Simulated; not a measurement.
Structure relaxation of In₃Co

The calculation used an electronic-structure code, DFT PBE, scalar-relativistic, plane waves, PAW. Cutoff 420 eV, Γ-centred k mesh, Gaussian smearing, no spin polarisation in the final step.

The start is a database structure of In₃Co, space group P4_2/mnm (No. 136).

```
CELL_PARAMETERS angstrom
6.83430 0.00000 0.00000
0.00000 6.83430 0.00000
0.00000 0.00000 7.09220
ATOMIC_POSITIONS crystal
In 0.00000 0.50000 0.00000
In 0.00000 0.50000 0.50000
In 0.50000 0.00000 0.50000
In 0.50000 0.00000 0.00000
In 0.15459 0.15459 0.25514
In 0.34541 0.65459 0.75514
In 0.84541 0.84541 0.25514
In 0.65459 0.34541 0.75514
In 0.65459 0.34541 0.24486
In 0.84541 0.84541 0.74486
In 0.34541 0.65459 0.24486
In 0.15459 0.15459 0.74486
Co 0.34999 0.34999 0.00000
Co 0.15001 0.84999 0.50000
Co 0.65001 0.65001 0.00000
Co 0.84999 0.15001 0.50000
```

Steps on the 6×6×6 mesh (16 atoms). 4 of 5 steps are shown, and the free energy counts from the last. Trial steps that were taken back and renewals of the plane-wave basis can be among the rows.

```tsv
step	ΔF (meV/atom)	V (Å³/atom)	P (GPa)	largest force component (eV/Å)
1	2.8	20.70	1.78	0.026
2	2.2	21.60	-1.26	0.050
3	0.2	21.22	-0.08	0.011
5	0.0	21.20	0.00	0.006
```

A final relaxation ran on a 6×6×6 mesh. The relaxed crystal, P4_2/mnm (No. 136):

Space group P4_2/mnm (No. 136). a = 6.885 Å, b = 6.885 Å, c = 7.156 Å, α = 90.00°, β = 90.00°, γ = 90.00°
| atom | site | symmetry | x | y | z |
| --- | --- | --- | --- | --- | --- |
| In | 4c | 2/m.. | 0.0000 | 0.5000 | 0.0000 |
| In | 8j | ..m | 0.1544 | 0.1544 | 0.2570 |
| Co | 4f | m.2m | 0.3482 | 0.3482 | 0.0000 |

* Volume per atom: 21.20 Å³
* Density: 7.90 g/cm³
* Energy over the elements: -0.02 eV/atom
* Gap on the 6×6×6 mesh: 0 eV (a metal)

Energies over the elements count from the elements' standard structures at the same level, with no empirical corrections.

The final run used a 6×6×6 mesh on its 16-atom cell and 0.10 eV smearing. The k mesh leaves about 4 meV/atom of noise in metals.

Symmetry constrained the relaxation, so the result can be a saddle point.

Timing: 4 timed runs behind this took 31 s to 3.2 min of wall time each, on 1 to 4 threads of Arm Neoverse V1 (where recorded). For example: PBE single point, 76 s on 4 threads; PBE cell relaxation, 3.2 min on 4 threads. Launch command of the longest: `dft run input.yaml --threads 4 --pin off --max-ram 8192MiB --backend cpu --events-out ev --progress --plain --runs-dir out`. Each time covers all that its run computed. Some hosts were shared, so the times are rough. The program was a development build.
